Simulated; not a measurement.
Energy ranking of Co3W structures

Method: DFT r2SCAN, scalar-relativistic, plane waves, PAW. Settings: cutoff 500 eV, Γ-centred meshes no coarser than 0.19 Å⁻¹ for metals and 0.3 Å⁻¹ for insulators (2π included), Gaussian smearing.

All energies are static (0 K, no zero-point motion). Larger cells and other orderings weren't all tried, so the list isn't exhaustive. For metals, differences of a few meV/atom aren't resolved. Spin–orbit coupling is left out. The magnetic state reached may not be the lowest. Magnetic atoms first started from parallel or listed moments, and other orders weren't tried. The functional can misorder magnetic and non-magnetic phases.

```
#   started from         space group  atoms  V (Å³/atom)  ΔE (meV/atom)  gap on mesh (eV)  net m per atom / largest site m (μB)
1  database cell  P6_3/mmc (No. 194)      8         11.4              0              0.00                           0.43 / 0.76
2  database cell     Pm-3m (No. 221)      4         11.3             41              0.00                           0.26 / 0.48
3       A15 type     Pm-3n (No. 223)      8         11.8            108              0.00                           0.72 / 1.15
```

The lowest structure: Space group P6_3/mmc (No. 194), hexagonal, a = 5.052 Å, c = 4.110 Å. Co is coordinated by 8 Co at 2.47–2.58 Å and 4 W at 2.53–2.54 Å; around W lie 12 Co at 2.53–2.54 Å. Its energy against the elements is 0.11 eV/atom, so it is unstable even against them. Formation energies are uncorrected and refer to the lowest elemental structures computed at the same level.

```
Co W
1.0
     5.05222    0.00000    0.00000
    -2.52611    4.37535    0.00000
     0.00000    0.00000    4.10962
Co W
6 2
Cartesian
  2.5261 2.9503 1.0274
  -1.2920 3.6628 3.0822
  1.2341 0.7125 1.0274
  0.0000 1.4251 3.0822
  3.8181 0.7125 1.0274
  1.2920 3.6628 3.0822
  0.0000 2.9169 1.0274
  2.5261 1.4584 3.0822
```

The second: Space group Pm-3m (No. 221), cubic, a = 3.565 Å. Around Co lie 4 W at 2.52 Å and 8 Co at 2.52 Å; around W lie 12 Co at 2.52 Å.

Run times: 8 of the runs behind this took 10 s to 11 min of wall time each (median 2.2 min), on 1 to 4 threads of various AMD EPYC and Intel Xeon processors (where recorded). Launch command of the longest: `dft run input.yaml --threads 4 --pin off --max-ram 10240MiB --backend cpu --events-out ev --progress --plain --runs-dir out`. Some hosts were shared, and the program was a development build.
